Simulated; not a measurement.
# Notes on a calculation: GdSi (FeB-type structure)

**What was measured.** A cell as deposited of orthorhombic GdSi (space group Pnma), temperature not stated, from the Crystallography Open Database (1990, doi:10.1107/S0108270189011820), has axes, shortest first, 3.858, 5.753, 7.973 Å and 22.12 Å³/atom.

Computed with an electronic-structure code (plane waves, PAW, 420 eV cutoff): PBE+U (U_eff = 6 eV on Gd 4f), scalar-relativistic, collinear spin, Γ-centred 4×6×4 mesh, 0.05 eV Gaussian smearing; PAW files: the program's generated set soft_2.

The start was a prototype's sites filled with these elements; the Crystallography Open Database holds the compound in this structure.

The start, 1 % over the database's volume:

```yaml
crystal:
  lattice:
    - [7.67436, 0.00000, 0.00000]
    - [0.00000, 4.11441, 0.00000]
    - [0.00000, 0.00000, 5.66045]
  atoms:
    - { symbol: Gd, position: [0.82000, 0.25000, 0.12500] }
    - { symbol: Gd, position: [0.32000, 0.25000, 0.37500] }
    - { symbol: Gd, position: [0.18000, 0.75000, 0.87500] }
    - { symbol: Gd, position: [0.68000, 0.75000, 0.62500] }
    - { symbol: Si, position: [0.12500, 0.25000, 0.69000] }
    - { symbol: Si, position: [0.62500, 0.25000, 0.81000] }
    - { symbol: Si, position: [0.87500, 0.75000, 0.31000] }
    - { symbol: Si, position: [0.37500, 0.75000, 0.19000] }
```

Moments typed, the run going on from the state of an earlier one (μB, in the order of the atoms): 7.0, 7.0, 7.0, 7.0, 0.0, 0.0, 0.0, 0.0.

The runs in order:

```csv
run,level,k-mesh,kind,V (Å³/atom),P (GPa),E − E(final) (meV/atom),gap on the mesh (eV),largest moment (μB)
1,PBE+U,4×6×4,fixed cell,22.34,34.9,–,metal,6.90
2,PBE+U,4×6×4,"shape and atoms relaxed, volume fixed",22.34,0.3,–,metal,7.15
3,PBE+U,4×6×4,"shape and atoms relaxed, volume fixed",22.43,0.0,–,metal,7.15
4,PBE+U,4×6×4,"shape and atoms relaxed, volume fixed",22.43,0.0,0.0,metal,7.15
5,PBE+U,4×6×4,"shape and atoms relaxed, volume fixed",22.34,0.3,0.1,metal,7.15
6,PBE+U,4×6×4,"shape and atoms relaxed, volume fixed",22.42,0.0,0.0,metal,7.15
```

Cell and atoms are those of this level's equilibrium.

The final structure (symmetry read at 0.01 Å). Symmetry: Pnma, No. 62, orthorhombic system. Conventional cell: a = 7.993 Å, b = 3.884 Å, c = 5.779 Å, α = 90.00°, β = 90.00°, γ = 90.00°. Gd (site symmetry m) is surrounded by 7 Si at 2.99 to 3.18 Å. Around Si (site symmetry m) lie 2 Si at 2.49 Å. (Neighbours are counted to 15 % beyond the shortest distance.)

- Of 4 converged starts of the open shells, 4 reached the lowest state found.
- Among 6 magnetic starts the lowest energy, to 0.5 meV/atom, came from: ferromagnetic; small parallel starting moments. The next state (antiferromagnetic in the cell, signs +--+) lies 9.4 meV/atom higher.
- At the final geometry the gap, band path included, is zero (metallic) and the site spin moments are Gd 7.15 μB.
- The equation of state gives B0 = 85 GPa and B0′ = 4.1.
- The runs in the table took roughly 30 core-minutes.

**Against experiment.** PBE+U gives 3.884, 5.779, 7.993 Å and 22.42 Å³/atom, +1.4 % in volume (+0.5 % in length) from the database's cell. PBE tends to overestimate volumes, and a Hubbard U, which takes the open shell out of the bonding, usually adds to that.

For elements this heavy, spin–orbit coupling would shift levels and gaps; it isn't included here. The run wasn't fully tested for a lower electronic state. Site moments are of spin, integrated over atomic spheres.
